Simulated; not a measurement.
# Equilibrium volume of Li by functional

```
Li
1.0
    -1.75000    1.75000    1.75000
     1.75000   -1.75000    1.75000
     1.75000    1.75000   -1.75000
Li
1
Direct
  0.00000 0.00000 0.00000
```

The conventional cell has a = 3.500 Å, b = 3.500 Å, c = 3.500 Å, α = 90.00°, β = 90.00°, γ = 90.00°. Around Li (atom 1) lie 8 Li at 3.03 Å.

The cell is a measured one (Crystallography Open Database entry 9011628); the temperature and pressure of the measurement aren't taken into account, and nothing was relaxed.

All-electron LAPW, scalar-relativistic.

Numerical set-up: a Γ-centred 15×15×15 k mesh, Fermi–Dirac smearing of 0.08 eV, basis error target 0.25 meV/atom, no spin polarisation.

With PBE, a Birch–Murnaghan fit over five volumes gives V0 = 20.27 Å³/atom, B0 = 13.8 GPa and B0′ = 3.29. At the listed cell (21.44 Å³/atom) the functionals give these pressures:

```tsv
functional	P (GPa)
PBE	-0.70
LDA	-1.47
PBEsol	-0.71
r²SCAN	-0.24
```

Task: Taking the stiffness at this cell, B = B0 + B0′P = 11.5 GPa, to hold for all functionals, estimate each one's zero-pressure volume for this shape.

Result: Murnaghan's form from the cell, V0 = V (1 − B0′P/B)^(−1/B0′), gives PBEsol 20.27, r²SCAN 21.01 Å³/atom, against 20.27 for PBE; in length, PBEsol 0.0 %, r²SCAN +1.2 % from PBE. Each functional's own stiffness differs, by 20 to 30 % at times, and the shifts of volume are uncertain by as much. LDA lies too far from zero pressure for this estimate.

Run times: 16 timed runs behind this needed 1.4 to 4.4 s of wall time each (median 1.6 s), on one thread of Intel Xeon Platinum 8488C (Sapphire Rapids), where recorded. Some hosts were shared with other jobs. The program was a development build.
